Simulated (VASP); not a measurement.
CsGeBr3 under changes of volume

One of the cells (37.131 Å³/atom); the others are scaled copies at fixed shape and fractional positions:

```xyz
5
Lattice="3.9956 2.3068 3.3571 -3.9956 2.3068 3.3571 0.0000 -4.6137 3.3571" Properties=species:S:1:pos:R:3 pbc="T T T"
Cs    0.0000    0.0000    0.0131
Br    1.9051   -1.0999    3.4900
Br    0.0000    2.1998    3.4900
Br   -1.9051   -1.0999    3.4900
Ge    0.0000    0.0000    4.8048
```

The cell comes from a database or a generator and needn't be the stable form of this composition.

| Property | Result |
| --- | --- |
| Program | VASP 6.6.1 |
| Functional | r2SCAN |
| Potentials or basis | VASP PAW PBE potentials, release 64 (Cs_sv, Br, Ge_d) |
| Cutoff | 520 eV |
| k mesh | 5 × 5 × 5 |
| Occupations | fermi-dirac, width 0.05 eV |
| Spin | no spin polarisation |

| volume (Å³/atom) | energy over the lowest point (meV/atom) | pressure (GPa) | gap on the mesh (eV) | largest force (eV/Å) |
| --- | --- | --- | --- | --- |
| 34.219 | 9.29 | 1.6 | 2.42 | 0.426 |
| 34.947 | 3.39 | 1.0 | 2.44 | 0.268 |
| 35.675 | 0.05 | 0.5 | 2.47 | 0.124 |
| 37.131 | 0.00 | -0.5 | 2.52 | 0.130 |
| 37.859 | 2.82 | -0.8 | 2.54 | 0.242 |
| 38.587 | ? | ? | ? | ? |

Question: What does the run at 38.587 Å³/atom give?

Answer: Energy over the lowest point 7.35 meV/atom; pressure -1.2 GPa; gap on the mesh 2.57 eV; largest force 0.349 eV/Å.

Worked out: A Birch-Murnaghan fit of order 3 (a polynomial in V^(-2/3)) to the other rows has its minimum at 36.40 Å³/atom with B0 = V·E''(V) = 22 GPa and B' = 4.7 at fixed shape and positions, which overstates the stiffness. It gives 7.27 meV/atom at 38.587 Å³/atom, against the run's 7.35, and -dE/dV = -1.1 GPa, against -1.2. A straight line through the other rows of the gap, of slope 1.22 eV per unit of ln V (its deformation potential), extrapolates to 2.56 eV, against the run's 2.57.

Energies are extrapolated to zero smearing.

Caveats: the PAW data sets were made with another functional, which shifts forces and pressure a little; spin-orbit coupling is left out, which moves the levels of the heavy elements; an odd mesh through Γ misses points on the zone boundary, where band edges often lie.

Time and hardware: 6 timed runs behind this (r2SCAN equation of state; inputs of 5 atoms) took 4.2 to 5.4 min of wall time each (median 4.4 min), on one MPI rank of Intel Xeon Platinum 8488C (Sapphire Rapids). Launch command: `mpirun -np 1 vasp_std > vasp.out`. The hosts were shared with other jobs.
